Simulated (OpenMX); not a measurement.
Runs of OpenMX 3.8.5 on SiC (Moissanite 3C). The structure is cubic, space group F-43m (No. 216). Conventional cell: a = 4.358 Å, b = 4.358 Å, c = 4.358 Å, α = 90.00°, β = 90.00°, γ = 90.00°. Si (site symmetry -43m) is surrounded by 4 C at 1.89 Å. Around C (site symmetry -43m) lie 4 Si at 1.89 Å. 

```csv
task,level,potentials or basis,max SCF cycles,"grid points, held for all volumes",gap on the mesh (eV),pressure (GPa),V0 of scaled cells (Å³/atom),B0 (GPa)
band structure,LDA,"OpenMX 2013 LDA set, Si7.0-s2p2d1, C6.0-s2p2d1, grid cutoff 300 Ry",100,-,1.42,-2.4,-,-
equation of state,PBE,"OpenMX 2013 PBE set, Si7.0-s2p1d1, C6.0-s2p2, fixed grid of 27 × 27 × 27 points",-,27 × 27 × 27,-,-,10.56,(c)
equation of state,LDA,"OpenMX 2013 LDA set, Si7.0-s2p2d1, C6.0-s2p2d1, fixed grid of 27 × 27 × 27 points",-,27 × 27 × 27,-,-,(a),229
band structure,PBE,"OpenMX 2013 PBE set, Si7.0-s2p1d1, C6.0-s2p2, grid cutoff 300 Ry",100,-,1.59,(b),-,-
```

Alike in all rows: no spin polarisation; cell as given; k mesh 11 × 11 × 11; smearing fermi-dirac 0.05 eV.

**Question.** Estimate the missing entries.

**Answer.** (a) 10.24; (b) 4.5; (c) 211.

Caveats: the basis of atomic orbitals isn't converged, which shifts pressures, moduli and gaps; the mesh misses the band edges, which the band path finds closer together (some runs); volumes in these bases differ from converged ones by about 1 %, for some elements by several (some runs).

Wall time of the runs with 2 atoms in the input, where recorded: LDA band structure, 82 s on one thread of Intel Xeon 6975P-C (Granite Rapids); PBE band structure, 89 s on one thread of AMD EPYC 7571. Launch command: `openmx SiC.dat -nt 1 > SiC.std`. Each time covers all that its run computed. The hosts were shared with other jobs, which can slow a run.
